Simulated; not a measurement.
# What a change of settings does: Hf2Au

First run: DFT, PBE, PAW with the program's default frozen-core files, scalar-relativistic.

Command: `dft run input.yaml --threads 1 --pin off --max-ram 3072MiB --backend cpu --events-out ev --progress --plain --runs-dir out` It took 37 s on 1 thread of Intel(R) Xeon(R) Platinum 8488C (Sapphire Rapids), with other jobs on the host, peak memory 0.59 GiB.

```yaml
crystal:
  lattice:
    - [-1.1902737369, 1.1902737369, 4.2755764364]
    - [1.1902737369, -1.1902737369, 4.2755764364]
    - [1.1902737369, 1.1902737369, -4.2755764364]
  atoms:
    - { symbol: Hf, position: [0.34, 0.34, 0.0] }
    - { symbol: Hf, position: [0.66, 0.66, 0.0] }
    - { symbol: Au, position: [0.0, 0.0, 0.0] }
kpoints:
  mp_grid: { grid: [16, 16, 16] }
  band_path:
    path:
      - [0.0, 0.0, 0.0]
      - [0.0, 0.0, 0.5]
      - [0.25, 0.25, 0.25]
      - [0.0, 0.5, 0.0]
      - [0.0, 0.0, 0.0]
      - [0.5, 0.5, -0.5]
      - [0.2693751182, 0.7306248818, -0.2693751182]
      - [-0.2693751182, 0.2693751182, 0.2693751182]
      - [0.0, 0.0, 0.0]
    npoints: 6
scf:
  occupations: { method: fermi_dirac, width: 0.05 }
hamiltonian:
  xc: pbe
  pseudopotentials: { kind: paw }
output:
  forces: true
  stress: true
  eigenvalues: true
  populations: true
```

The base volume is that of a database entry, so it needn't be at zero pressure; the structure needn't be the stable phase, at rest or compressed.

This run: volume at 0.4 of the series' base cell.

It converges in 9 SCF iterations at a pressure of 844.3 GPa, largest force 12.276 eV/Å, cutoff 420 eV.

The input is then changed:

```diff
   occupations: { method: fermi_dirac, width: 0.05 }
+  mixing: { algorithm: msr1, beta: 0.5, ndim: 16 }
 hamiltonian:
```

Problem. Predict the outcome of the changed run.

Solution. It converges in 9 SCF iterations at a pressure of 844.3 GPa, largest force 12.276 eV/Å, cutoff 420 eV, free energy 0.0 meV/atom against the first run's. Results part of its log:
```
SCF 1 converged in 9 iterations: F = -44548.873081 eV  dr2 = 2.69e-8
  Residual-converged pass: ⟨swp⟩=1.1  Hψ=16526  notcnv=0  max |occ|·‖R‖ = 6.4e-6 eV (tolerance 6.7e-6 eV)  dr2=2.69e-8  dr2_onsite=6.98e-9  max |Δocc| = 1.2e-12
  greatest PAW one-centre occupation: 1.003 electrons in one spin orbital (limit 2), on the Au atom at site 2 (counted from 0), in its partial waves of l = 1
NSCF: frozen V_eff on 49 k-points
SCF converged after 9 iterations
Free energy (F): -44548.873081 eV
Harris-Foulkes:  -44548.873081 eV  (|F-HF|=2.30e-8)
Internal energy: -44548.860381 eV  (E = F + TS)
E sigma→0 (E₀):  -44548.866731 eV
Entropy (-TS):   -0.012699 eV (-4.233 meV/atom)
Fermi energy:    55.166594 eV
--- Per-component energies (eV) ---
  E_band       = 2186.066873
  E_kinetic    = 1661.282926
  E_local      = -4859.734894  (includes V_loc(G=0)·N_el)
  E_nonlocal   = -2389.991922
  E_hartree    = 3139.325986
[... lines left out ...]
  max |Σ_I F_I| component: 7.11e-15 eV/Å
--- Stress (GPa, compression-positive) ---
      815.516825      -0.000000       0.000000
       -0.000000     815.516825       0.000000
        0.000000       0.000000     901.735318
  P = ⅓ Tr σ = 844.2563 GPa (8442.563 kbar)
--- Band table (eV; the first three rows and the last of 349) ---
  k-point 0: bands = ["-56.2498", "-9.2527", "-8.7305", "-7.7352", "-7.7352", "-5.8529", "19.4371", "23.8458", "23.8458", "25.2973", "26.2654", "26.2654", "37.5866", "39.5328", "42.5722", "42.5773", "42.7589", "43.0003", "43.0003", "43.0405", "43.0960", "43.0960", "43.4296", "43.4296", "43.5177", "43.5518", "43.5518", "43.8325", "44.0310", "45.4762", "45.4762", "46.4177", "46.6248", "47.0598", "54.5309", "59.0805", "59.2689", "59.2689", "60.5210", "60.5210", "63.0399", "63.2581", "63.3064"]
  k-point 1: bands = ["-56.2437", "-9.1925", "-8.7786", "-7.7740", "-7.6522", "-5.9018", "19.5594", "23.6041", "23.6192", "25.4109", "25.8684", "26.0826", "37.9187", "39.7382", "42.5248", "42.7386", "42.9176", "42.9315", "43.0026", "43.0220", "43.0687", "43.1162", "43.3954", "43.4254", "43.4700", "43.5023", "43.5241", "43.8340", "44.2612", "45.1674", "45.6406", "46.8536", "47.1804", "47.2124", "54.8303", "57.4518", "58.1862", "58.7296", "59.0107", "60.5802", "62.6821", "63.9137", "66.1302"]
  k-point 2: bands = ["-56.2262", "-9.0212", "-8.8756", "-7.8829", "-7.4519", "-6.0372", "19.8636", "22.9592", "23.1055", "24.9247", "25.6004", "25.6182", "38.8428", "40.3069", "42.4011", "42.6371", "42.6464", "43.0048", "43.0394", "43.0837", "43.1313", "43.2420", "43.3279", "43.4168", "43.4379", "43.4575", "43.4681", "43.8452", "44.7522", "45.0092", "45.8673", "46.4459", "48.6281", "48.8748", "55.5097", "55.6522", "55.6944", "57.9763", "58.5546", "60.7223", "61.6419", "63.2930", "69.9964"]
  k-point 348: bands = ["-56.2489", "-9.9170", "-7.7357", "-7.7357", "-7.1122", "-6.8474", "20.9218", "23.2041", "24.1070", "24.1070", "25.9256", "25.9256", "37.5363", "38.4748", "42.7349", "42.8815", "42.8815", "42.9754", "43.0682", "43.1106", "43.1192", "43.2179", "43.3180", "43.3180", "43.3352", "43.3352", "43.3827", "43.3827", "46.0380", "46.3105", "46.3105", "47.2445", "49.2168", "49.2275", "50.9896", "53.8717", "55.0498", "55.0498", "61.6720", "61.8737", "67.7478", "68.2015", "68.2015"]
--- Löwdin populations: 3 sites ---
  site symbol       q [e]
     0     Hf     26.6111
     1     Hf     26.6111
     2     Au     17.5544
  spilling = 0.003147 (of n_electrons = 71.000000)
```
